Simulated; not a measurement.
**RbAlF4 under changes of volume**

One of the cells (13.837 Å³/atom); the others are scaled copies at fixed shape and fractional positions:

```
Rb Al F
1.0
     5.13750    0.00000    0.00000
     0.00000    5.13750    0.00000
     0.00000    0.00000    6.29120
Rb Al F
2 2 8
Cartesian
  2.5688 0.0000 3.1456
  0.0000 2.5688 3.1456
  2.5688 2.5688 0.0000
  0.0000 0.0000 0.0000
  2.5688 2.5688 1.7433
  0.0000 0.0000 4.5479
  2.5688 2.5688 4.5479
  0.0000 0.0000 1.7433
  1.1297 3.6985 0.0000
  3.6985 4.0078 0.0000
  4.0078 1.4390 0.0000
  1.4390 1.1297 0.0000
```

```yaml
Program: an electronic-structure code
Functional: PBE
Potentials_or_basis: built-in PAW
Cutoff: "420 eV (not typed: the program's choice for these potentials)"
k_mesh: 5 × 5 × 4
Occupations: fermi-dirac, width 0.05 eV
Spin: no spin polarisation
```

```csv
volume (Å³/atom),energy over the lowest point (meV/atom),pressure (GPa),gap on the mesh (eV),largest force (eV/Å)
13.007,56.25,12.0,7.65,1.522
13.284,37.66,9.5,7.52,1.241
13.561,?,?,?,?
13.837,12.70,5.1,7.26,0.735
14.114,5.47,3.3,7.14,0.506
14.391,1.34,1.6,7.02,0.291
14.668,0.00,0.0,6.90,0.091
```

Task: What does the run at 13.561 Å³/atom give?

Result: Energy over the lowest point 23.30 meV/atom; pressure 7.2 GPa; gap on the mesh 7.39 eV; largest force 0.979 eV/Å.

Worked out: A Birch-Murnaghan fit of order 3 (a polynomial in V^(-2/3)) to the other rows has its minimum at 14.67 Å³/atom, just outside them, with B0 = V·E''(V) = 77 GPa and B' = 4.3 at fixed shape and positions, which overstates the stiffness. It gives 23.27 meV/atom at 13.561 Å³/atom, against the run's 23.30, and -dE/dV = 7.2 GPa, against 7.2. A straight line through the other rows of the gap, of slope -6.24 eV per unit of ln V, gives 7.39 eV, against the run's 7.39.

Energies are extrapolated to zero smearing.

Caveats: odd divisions of the mesh miss points on the zone boundary, where band edges often lie, so the gap on the mesh can be too wide; forces of over 1 eV/Å show positions far from the minimum, so gaps and moduli don't describe the material at rest (some runs).

A mesh can miss the band edges. Spin-orbit coupling on Rb is left out.

Cost: 7 timed runs behind this (PBE single point; inputs of 12 atoms) took 4 to 6 s of wall time each (median 4.7 s), on 4 threads of Arm Neoverse N1. Launch command: `dft run input.yaml --threads 4 --pin off --max-ram 11264MiB --backend cpu --events-out ev --progress --plain --runs-dir out`. The hosts were shared, and the program was a development build.
